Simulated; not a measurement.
# TiRh: one cell under several functionals

Aim: hold the geometry of TiRh and change the functional (LDA, PBEsol, r²SCAN), with LAPW and PAW, to see how pressure and electronic structure move. Some runs scale the volume too.

Method: DFT, scalar-relativistic, functionals as named in each step.

## 1. Starting point

Symmetry: P4/mmm, No. 123, tetragonal system. The conventional cell has a = 2.988 Å, b = 2.988 Å, c = 3.350 Å, α = 90.00°, β = 90.00°, γ = 90.00°. Ti (site symmetry 4/mmm) is surrounded by 8 Rh at 2.70 Å and 4 Ti at 2.99 Å. Around Rh (site symmetry 4/mmm) lie 8 Ti at 2.70 Å and 4 Rh at 2.99 Å.

Structure file:

```cif
data_structure
_symmetry_space_group_name_H-M 'P4/mmm'
_symmetry_Int_Tables_number 123
_cell_length_a 2.9880
_cell_length_b 2.9880
_cell_length_c 3.3500
_cell_angle_alpha 90.000
_cell_angle_beta 90.000
_cell_angle_gamma 90.000
_cell_volume 29.91
loop_
_atom_site_label
_atom_site_type_symbol
_atom_site_symmetry_multiplicity
_atom_site_Wyckoff_symbol
_atom_site_fract_x
_atom_site_fract_y
_atom_site_fract_z
_atom_site_occupancy
Ti1 Ti 1 d 0.50000 0.50000 0.50000 1
Rh1 Rh 1 a 0.00000 0.00000 0.00000 1
```

The file gives the conventional cell by its symmetry; the runs use the cell typed in the input.

Atoms are numbered in the order of the input: Ti1, Rh2.

## 2. LDA, LAPW

Contents of input.yaml:

```yaml
crystal:
  lattice:
    - [2.988, 0.0, 0.0]
    - [0.0, 2.988, 0.0]
    - [0.0, 0.0, 3.35]
  atoms:
    - { symbol: Ti, position: [0.5, 0.5, 0.5] }
    - { symbol: Rh, position: [0.0, 0.0, 0.0] }
kpoints:
  mp_grid: { grid: [14, 14, 12] }
  band_path:
    path:
      - [0.0, 0.0, 0.0]
      - [0.0, 0.5, 0.0]
      - [0.5, 0.5, 0.0]
      - [0.0, 0.0, 0.0]
      - [0.0, 0.0, 0.5]
      - [0.0, 0.5, 0.5]
      - [0.5, 0.5, 0.5]
      - [0.0, 0.0, 0.5]
      - [0.0, 0.5, 0.0]
    npoints: 5
scf:
  occupations: { method: fermi_dirac, width: 0.05 }
hamiltonian:
  xc: lda
  pseudopotentials: { kind: all_electron, lapw: { basis_error: 0.00025 } }
output:
  forces: true
  stress: true
  eigenvalues: true
```

What it wrote, cut to the lines that bear on the results:

```text
LAPW: plane waves up to 8.913 Å⁻¹, error target 2.5e-4 eV per atom; small_component_spin mean_spin; Ti in spheres of 1.322 Å, 12 of its electrons in bands, Dirac shells []; Rh in spheres of 1.374 Å, 27 of its electrons in bands, Dirac shells []
[...]
Pseudopotentials: kind: all_electron
Pseudopotential: Ti, LAPW, valence charge 12, Koelling and Harmon's equation, gaussian nucleus
Pseudopotential: Rh, LAPW, valence charge 27, Koelling and Harmon's equation, gaussian nucleus
Functional definition: SPW92
[...]
Crystal: 2 atoms, lattice volume = 29.909 Å³
Basis set: ecut = 302.6933630634333 eV, 377 PW (Γ), exchange–correlation at level 2
Bands: 24, of which v1, the nominal top of the filled ones, is band 20 counted from 1 (19 counted from 0)
Symmetry: 16 space group operations
Space group: P4/mmm (ITA 123), of the structure as read, at distance tolerance 3.1e-5 Å
k-points: 252 of 2352
[...]
SCF iter   1: F=—  HF=-153249.792157 eV  |F-HF|=—  |Δ(HF+E_count)|=         —  Δρ=5.16e-2  dr2=9.20e-1  ethr=2.35e-3  ⟨swp⟩=2.0  Hψ=40843  notcnv=0
[...]
the basis was enlarged: its passes take 1.3 MiB over the memory plan, 1 of 1 planned eigensolver slots
[...]
SCF iter  12: F=-153248.716880 eV  HF=-153248.716880 eV  |F-HF|=9.17e-9  |Δ(HF+E_count)|=   5.24e-8  Δρ=2.72e-6  dr2=1.69e-9  ethr=2.90e-10  ⟨swp⟩=2.0  Hψ=18233  notcnv=0
[...]
NSCF: frozen V_eff on 41 k-points
SCF converged after 12 iterations
Free energy (F): -153248.716880 eV
[...]
E sigma→0 (E₀):  -153248.705129 eV
Entropy (-TS):   -0.023501 eV (-11.750 meV/atom)
Fermi energy:    19.387966 eV
[...]
--- Forces (eV/Å), atoms counted from 1 ---
  atom   1  Ti    -0.00000000     0.00000000     0.00000000
  atom   2  Rh     0.00000000     0.00000000     0.00000000
[...]
--- Stress (GPa, compression-positive) ---
      -12.647868       0.000000       0.000000
        0.000000     -12.647868       0.000000
        0.000000       0.000000     -10.580943
  P = ⅓ Tr σ = -11.9589 GPa (-119.589 kbar)
--- Band table (eV; the first three rows and the last of 252) ---
  k-point 0: bands = ["-277.7772", "-277.7728", "-277.7590", "-277.7590", "-277.7335", "-59.2887", "-37.4700", "-27.2254", "-27.1924", "-27.1924", "-13.9775", "-13.8735", "-13.8735", "11.9631", "14.1946", "14.3110", "16.9476", "16.9476", "17.6278", "19.6896", "20.5853", "21.8925", [...]
[...]
```

Run time: 2.9 min. Hardware: 1 thread, shared host.

Result: pressure -11.96 GPa; no gap.

## 3. LDA, PAW

input.yaml, as its differences from that of step 2:

```diff
@@ -26,3 +26,3 @@
   xc: lda
-  pseudopotentials: { kind: all_electron, lapw: { basis_error: 0.00025 } }
+  pseudopotentials: { kind: paw }
 output:
@@ -31 +31,2 @@
   eigenvalues: true
+  efg: { contact_densities: true }
```

What it wrote, cut to the lines that bear on the results:

```text
Rh: output.efg is read without spin–orbit coupling, which moves field gradients at and beside such atoms by some per cent and up to a factor of two; PAW files take it under magnetization.noncollinear and magnetization.spin_orbit
[...]
Pseudopotentials: kind: paw
Pseudopotential: Ti, paw, valence charge 12, recommended cutoff 420 eV (normal)
Pseudopotential: Rh, paw, valence charge 17, recommended cutoff 420 eV (normal)
[... 1 set-up line as earlier in the session ...]
[...]
Crystal: 2 atoms, lattice volume = 29.909 Å³
Basis set: ecut = 420 eV, 575 PW (Γ)
Bands: 19, of which v1, the nominal top of the filled ones, is band 15 counted from 1 (14 counted from 0)
[... 2 set-up lines as earlier in the session ...]
k-points: 252 of 2352
[...]
  atom   1  Ti     0.00000000     0.00000000     0.00000000
  atom   2  Rh     0.00000000     0.00000000     0.00000000
[...]
--- Stress (GPa, compression-positive) ---
      -12.660926       0.000000       0.000000
        0.000000     -12.660926       0.000000
        0.000000       0.000000     -10.609777
  P = ⅓ Tr σ = -11.9772 GPa (-119.772 kbar)
--- PAW observables at the nuclei: V_zz in 10²¹ V/m², potentials from the cell's mean, atoms counted from 1 ---
  atom   1  Ti V_zz =    -0.417788   η = 0.0000   by run symmetry: allowed
            electrostatic potential = -2536.313926 V   contact ρ = 56425.413138 e/Å³
  atom   2  Rh V_zz =    +1.788532   η = 0.0000   by run symmetry: allowed
            electrostatic potential = -7024.724357 V   contact ρ = 786628.315293 e/Å³
--- Band table (eV; the first three rows and the last of 252) ---
  k-point 0: bands = ["-60.5546", "-38.7319", "-28.4940", "-28.4610", "-28.4610", "-15.2352", "-15.1311", "-15.1311", "10.7124", "12.9471", "13.0636", "15.6972", "15.6972", "16.3767", "18.4365", "19.3315", "20.6381", "20.7528", "20.7528"]
[...]
```

Run time: 19 s. Hardware: 1 thread, shared host.

Result: pressure -11.98 GPa; no gap; Vzz Ti1 -0.42 (η = 0.00), Rh2 1.79 (η = 0.00) (10²¹ V/m²).

## 4. LDA, LAPW, volume × 1.04

Contents of input.yaml:

```yaml
crystal:
  lattice:
    - [3.0273202986, 0.0, 0.0]
    - [0.0, 3.0273202986, 0.0]
    - [0.0, 0.0, 3.3940840028]
  atoms:
    - { symbol: Ti, position: [0.5, 0.5, 0.5] }
    - { symbol: Rh, position: [0.0, 0.0, 0.0] }
kpoints:
  mp_grid: { grid: [14, 14, 12] }
scf:
  occupations: { method: fermi_dirac, width: 0.05 }
hamiltonian:
  xc: lda
  pseudopotentials: { kind: all_electron, lapw: { basis_error: 0.00025 } }
output:
  forces: true
  stress: true
  eigenvalues: true
```

What it wrote, cut to the lines that bear on the results:

```text
LAPW: plane waves up to 8.792 Å⁻¹, error target 2.5e-4 eV per atom; small_component_spin mean_spin; Ti in spheres of 1.340 Å, 12 of its electrons in bands, Dirac shells []; Rh in spheres of 1.391 Å, 27 of its electrons in bands, Dirac shells []
[...]
[... 4 set-up lines as earlier in the session ...]
[...]
Crystal: 2 atoms, lattice volume = 31.106 Å³
Basis set: ecut = 294.5259695243542 eV, 377 PW (Γ), exchange–correlation at level 2
Bands: 24, of which v1, the nominal top of the filled ones, is band 20 counted from 1 (19 counted from 0)
[... 2 set-up lines as earlier in the session ...]
k-points: 252 of 2352
[...]
the basis was enlarged: its passes take 1.1 MiB over the memory plan, 1 of 1 planned eigensolver slots
[...]
SCF iter  12: F=-153248.604176 eV  HF=-153248.604176 eV  |F-HF|=1.57e-8  |Δ(HF+E_count)|=   3.13e-8  Δρ=4.30e-6  dr2=1.13e-8  ethr=3.67e-10  ⟨swp⟩=2.0  Hψ=18238  notcnv=0
[...]
SCF converged after 12 iterations
Free energy (F): -153248.604176 eV
[...]
E sigma→0 (E₀):  -153248.591862 eV
Entropy (-TS):   -0.024628 eV (-12.314 meV/atom)
Fermi energy:    18.474894 eV
[...]
--- Forces (eV/Å), atoms counted from 1 ---
  atom   1  Ti    -0.00000000     0.00000000     0.00000000
  atom   2  Rh     0.00000000     0.00000000     0.00000000
[...]
--- Stress (GPa, compression-positive) ---
      -18.517699       0.000000       0.000000
        0.000000     -18.517699       0.000000
        0.000000       0.000000     -16.941822
  P = ⅓ Tr σ = -17.9924 GPa (-179.924 kbar)
--- Band table (eV; the first three rows and the last of 252) ---
[... band rows left out ...]
[...]
```

Run time: 2.9 min. Hardware: 1 thread, shared host.

Read from it: pressure -17.99 GPa; no gap.

## 5. LDA, PAW, volume × 1.04

input.yaml, as its differences from that of step 4:

```diff
@@ -14,3 +14,3 @@
   xc: lda
-  pseudopotentials: { kind: all_electron, lapw: { basis_error: 0.00025 } }
+  pseudopotentials: { kind: paw }
 output:
@@ -19 +19,2 @@
   eigenvalues: true
+  efg: { contact_densities: true }
```

What it wrote, cut to the lines that bear on the results:

```text
Rh: output.efg is read without spin–orbit coupling, which moves field gradients at and beside such atoms by some per cent and up to a factor of two; PAW files take it under magnetization.noncollinear and magnetization.spin_orbit
[...]
[... 4 set-up lines as earlier in the session ...]
[...]
Crystal: 2 atoms, lattice volume = 31.106 Å³
Basis set: ecut = 420 eV, 595 PW (Γ)
Bands: 19, of which v1, the nominal top of the filled ones, is band 15 counted from 1 (14 counted from 0)
[... 2 set-up lines as earlier in the session ...]
k-points: 252 of 2352
[...]
  atom   1  Ti     0.00000000     0.00000000     0.00000000
  atom   2  Rh    -0.00000000     0.00000000     0.00000000
[...]
--- Stress (GPa, compression-positive) ---
      -18.524705       0.000000       0.000000
        0.000000     -18.524705       0.000000
        0.000000       0.000000     -16.963548
  P = ⅓ Tr σ = -18.0043 GPa (-180.043 kbar)
--- PAW observables at the nuclei: V_zz in 10²¹ V/m², potentials from the cell's mean, atoms counted from 1 ---
  atom   1  Ti V_zz =    -0.339696   η = 0.0000   by run symmetry: allowed
            electrostatic potential = -2535.264928 V   contact ρ = 56424.907578 e/Å³
  atom   2  Rh V_zz =    +1.498063   η = 0.0000   by run symmetry: allowed
            electrostatic potential = -7023.859612 V   contact ρ = 786624.632194 e/Å³
--- Band table (eV; the first three rows and the last of 252) ---
  k-point 0: bands = ["-61.3195", "-39.6605", "-29.2531", "-29.2273", "-29.2273", "-16.1592", "-16.0675", "-16.0675", "10.0343", "12.3636", "12.4735", "14.9537", "14.9537", "15.5950", "17.5637", "18.4054", "19.6399", "19.7468", "19.7468"]
[...]
```

It took 19 s on 1 thread, shared host.

In short: pressure -18.00 GPa; no gap; Vzz Ti1 -0.34 (η = 0.00), Rh2 1.50 (η = 0.00) (10²¹ V/m²).

## 6. PBEsol, LAPW

Contents of input.yaml:

```yaml
crystal:
  lattice:
    - [2.988, 0.0, 0.0]
    - [0.0, 2.988, 0.0]
    - [0.0, 0.0, 3.35]
  atoms:
    - { symbol: Ti, position: [0.5, 0.5, 0.5] }
    - { symbol: Rh, position: [0.0, 0.0, 0.0] }
kpoints:
  mp_grid: { grid: [14, 14, 12] }
  band_path:
    path:
      - [0.0, 0.0, 0.0]
      - [0.0, 0.5, 0.0]
      - [0.5, 0.5, 0.0]
      - [0.0, 0.0, 0.0]
      - [0.0, 0.0, 0.5]
      - [0.0, 0.5, 0.5]
      - [0.5, 0.5, 0.5]
      - [0.0, 0.0, 0.5]
      - [0.0, 0.5, 0.0]
    npoints: 5
scf:
  occupations: { method: fermi_dirac, width: 0.05 }
hamiltonian:
  xc: pbesol
  pseudopotentials: { kind: all_electron, lapw: { basis_error: 0.00025 } }
output:
  forces: true
  stress: true
  eigenvalues: true
```

What it wrote, cut to the lines that bear on the results:

```text
LAPW: plane waves up to 8.925 Å⁻¹, error target 2.5e-4 eV per atom; small_component_spin mean_spin; Ti in spheres of 1.323 Å, 12 of its electrons in bands, Dirac shells []; Rh in spheres of 1.373 Å, 27 of its electrons in bands, Dirac shells []
[...]
[... 3 set-up lines as earlier in the session ...]
Functional definition: PBEsol
[...]
Crystal: 2 atoms, lattice volume = 29.909 Å³
Basis set: ecut = 303.50236230334997 eV, 381 PW (Γ), exchange–correlation at level 2
Bands: 24, of which v1, the nominal top of the filled ones, is band 20 counted from 1 (19 counted from 0)
[... 2 set-up lines as earlier in the session ...]
k-points: 252 of 2352
[...]
the basis was enlarged: its passes take 1.5 MiB over the memory plan, 1 of 1 planned eigensolver slots
[...]
SCF iter  12: F=-153332.219742 eV  HF=-153332.219742 eV  |F-HF|=3.20e-8  |Δ(HF+E_count)|=   1.07e-8  Δρ=5.37e-6  dr2=1.78e-8  ethr=1.97e-10  ⟨swp⟩=2.0  Hψ=18233  notcnv=0
[...]
NSCF: frozen V_eff on 41 k-points
SCF converged after 12 iterations
Free energy (F): -153332.219742 eV
[...]
E sigma→0 (E₀):  -153332.208088 eV
Entropy (-TS):   -0.023308 eV (-11.654 meV/atom)
Fermi energy:    19.582319 eV
[...]
--- Forces (eV/Å), atoms counted from 1 ---
  atom   1  Ti     0.00000000    -0.00000000     0.00000000
  atom   2  Rh    -0.00000000     0.00000000     0.00000000
[...]
--- Stress (GPa, compression-positive) ---
       -7.375084       0.000000       0.000000
        0.000000      -7.375084       0.000000
        0.000000       0.000000      -5.532171
  P = ⅓ Tr σ = -6.7608 GPa (-67.608 kbar)
--- Band table (eV; the first three rows and the last of 252) ---
[... band rows left out ...]
[...]
```

Wall time 3 min (1 thread, shared host).

Read from it: pressure -6.76 GPa; no gap.

## 7. PBEsol, PAW

input.yaml, as its differences from that of step 6:

```diff
@@ -26,3 +26,3 @@
   xc: pbesol
-  pseudopotentials: { kind: all_electron, lapw: { basis_error: 0.00025 } }
+  pseudopotentials: { kind: paw }
 output:
@@ -31 +31,2 @@
   eigenvalues: true
+  efg: { contact_densities: true }
```

What it wrote, cut to the lines that bear on the results:

```text
Rh: output.efg is read without spin–orbit coupling, which moves field gradients at and beside such atoms by some per cent and up to a factor of two; PAW files take it under magnetization.noncollinear and magnetization.spin_orbit
[...]
[... 4 set-up lines as earlier in the session ...]
[...]
Crystal: 2 atoms, lattice volume = 29.909 Å³
Basis set: ecut = 420 eV, 575 PW (Γ), exchange–correlation on 40×40×48 points (8 copies of the dense FFT grid, shifted against one another)
Bands: 19, of which v1, the nominal top of the filled ones, is band 15 counted from 1 (14 counted from 0)
[... 2 set-up lines as earlier in the session ...]
k-points: 252 of 2352
[...]
  atom   1  Ti     0.00000000     0.00000000     0.00000000
  atom   2  Rh    -0.00000000     0.00000000     0.00000000
[...]
--- Stress (GPa, compression-positive) ---
       -7.360580       0.000000       0.000000
        0.000000      -7.360580       0.000000
        0.000000       0.000000      -5.527885
  P = ⅓ Tr σ = -6.7497 GPa (-67.497 kbar)
--- PAW observables at the nuclei: V_zz in 10²¹ V/m², potentials from the cell's mean, atoms counted from 1 ---
  atom   1  Ti V_zz =    -0.406608   η = 0.0000   by run symmetry: allowed
            electrostatic potential = -2536.267181 V   contact ρ = 56644.782819 e/Å³
  atom   2  Rh V_zz =    +1.850683   η = 0.0000   by run symmetry: allowed
            electrostatic potential = -7024.544435 V   contact ρ = 788692.967092 e/Å³
--- Band table (eV; the first three rows and the last of 252) ---
  k-point 0: bands = ["-60.4547", "-38.8825", "-28.3505", "-28.3220", "-28.3220", "-15.1833", "-15.0799", "-15.0799", "10.8617", "13.1240", "13.2469", "15.8902", "15.8902", "16.5658", "18.6460", "19.5455", "20.8577", "20.9631", "20.9631"]
[...]
```

Wall time 19 s (1 thread, shared host).

Read from it: pressure -6.75 GPa; no gap; Vzz Ti1 -0.41 (η = 0.00), Rh2 1.85 (η = 0.00) (10²¹ V/m²).

## 8. PBEsol, LAPW, volume × 1.04

Contents of input.yaml:

```yaml
crystal:
  lattice:
    - [3.0273202986, 0.0, 0.0]
    - [0.0, 3.0273202986, 0.0]
    - [0.0, 0.0, 3.3940840028]
  atoms:
    - { symbol: Ti, position: [0.5, 0.5, 0.5] }
    - { symbol: Rh, position: [0.0, 0.0, 0.0] }
kpoints:
  mp_grid: { grid: [14, 14, 12] }
scf:
  occupations: { method: fermi_dirac, width: 0.05 }
hamiltonian:
  xc: pbesol
  pseudopotentials: { kind: all_electron, lapw: { basis_error: 0.00025 } }
output:
  forces: true
  stress: true
  eigenvalues: true
```

What it wrote, cut to the lines that bear on the results:

```text
LAPW: plane waves up to 8.802 Å⁻¹, error target 2.5e-4 eV per atom; small_component_spin mean_spin; Ti in spheres of 1.341 Å, 12 of its electrons in bands, Dirac shells []; Rh in spheres of 1.391 Å, 27 of its electrons in bands, Dirac shells []
[...]
[... 4 set-up lines as earlier in the session ...]
[...]
Crystal: 2 atoms, lattice volume = 31.106 Å³
Basis set: ecut = 295.19519193626036 eV, 377 PW (Γ), exchange–correlation at level 2
Bands: 24, of which v1, the nominal top of the filled ones, is band 20 counted from 1 (19 counted from 0)
[... 2 set-up lines as earlier in the session ...]
k-points: 252 of 2352
[...]
the basis was enlarged: its passes take 1.3 MiB over the memory plan, 1 of 1 planned eigensolver slots
[...]
SCF iter  12: F=-153332.144487 eV  HF=-153332.144487 eV  |F-HF|=1.79e-8  |Δ(HF+E_count)|=   1.06e-7  Δρ=4.26e-6  dr2=1.15e-8  ethr=1.28e-9  ⟨swp⟩=2.0  Hψ=18239  notcnv=0
[...]
SCF converged after 12 iterations
Free energy (F): -153332.144487 eV
[...]
E sigma→0 (E₀):  -153332.132306 eV
Entropy (-TS):   -0.024363 eV (-12.181 meV/atom)
Fermi energy:    18.668986 eV
[...]
--- Forces (eV/Å), atoms counted from 1 ---
  atom   1  Ti    -0.00000000     0.00000000     0.00000000
  atom   2  Rh    -0.00000000     0.00000000     0.00000000
[...]
--- Stress (GPa, compression-positive) ---
      -13.615101       0.000000       0.000000
        0.000000     -13.615101       0.000000
        0.000000       0.000000     -12.229369
  P = ⅓ Tr σ = -13.1532 GPa (-131.532 kbar)
--- Band table (eV; the first three rows and the last of 252) ---
[... band rows left out ...]
[...]
```

Wall time 2.8 min (1 thread, shared host).

In short: pressure -13.15 GPa; no gap.

## 9. PBEsol, PAW, volume × 1.04

input.yaml, as its differences from that of step 8:

```diff
@@ -14,3 +14,3 @@
   xc: pbesol
-  pseudopotentials: { kind: all_electron, lapw: { basis_error: 0.00025 } }
+  pseudopotentials: { kind: paw }
 output:
@@ -19 +19,2 @@
   eigenvalues: true
+  efg: { contact_densities: true }
```

What it wrote, cut to the lines that bear on the results:

```text
Rh: output.efg is read without spin–orbit coupling, which moves field gradients at and beside such atoms by some per cent and up to a factor of two; PAW files take it under magnetization.noncollinear and magnetization.spin_orbit
[...]
[... 4 set-up lines as earlier in the session ...]
[...]
Crystal: 2 atoms, lattice volume = 31.106 Å³
Basis set: ecut = 420 eV, 595 PW (Γ), exchange–correlation on 48×48×48 points (8 copies of the dense FFT grid, shifted against one another)
Bands: 19, of which v1, the nominal top of the filled ones, is band 15 counted from 1 (14 counted from 0)
[... 2 set-up lines as earlier in the session ...]
k-points: 252 of 2352
[...]
  atom   1  Ti     0.00000000    -0.00000000     0.00000000
  atom   2  Rh     0.00000000     0.00000000     0.00000000
[...]
--- Stress (GPa, compression-positive) ---
      -13.601077       0.000000       0.000000
        0.000000     -13.601077       0.000000
        0.000000       0.000000     -12.228161
  P = ⅓ Tr σ = -13.1434 GPa (-131.434 kbar)
--- PAW observables at the nuclei: V_zz in 10²¹ V/m², potentials from the cell's mean, atoms counted from 1 ---
  atom   1  Ti V_zz =    -0.326786   η = 0.0000   by run symmetry: allowed
            electrostatic potential = -2535.215310 V   contact ρ = 56644.263189 e/Å³
  atom   2  Rh V_zz =    +1.539038   η = 0.0000   by run symmetry: allowed
            electrostatic potential = -7023.680050 V   contact ρ = 788689.225243 e/Å³
--- Band table (eV; the first three rows and the last of 252) ---
  k-point 0: bands = ["-61.2200", "-39.8155", "-29.1103", "-29.0890", "-29.0890", "-16.1111", "-16.0201", "-16.0201", "10.1845", "12.5409", "12.6569", "15.1464", "15.1464", "15.7836", "17.7729", "18.6192", "19.8578", "19.9556", "19.9556"]
[...]
```

It took 18 s on 1 thread, shared host.

In short: pressure -13.14 GPa; no gap; Vzz Ti1 -0.33 (η = 0.00), Rh2 1.54 (η = 0.00) (10²¹ V/m²).

(Continued in part 2 of 2.)
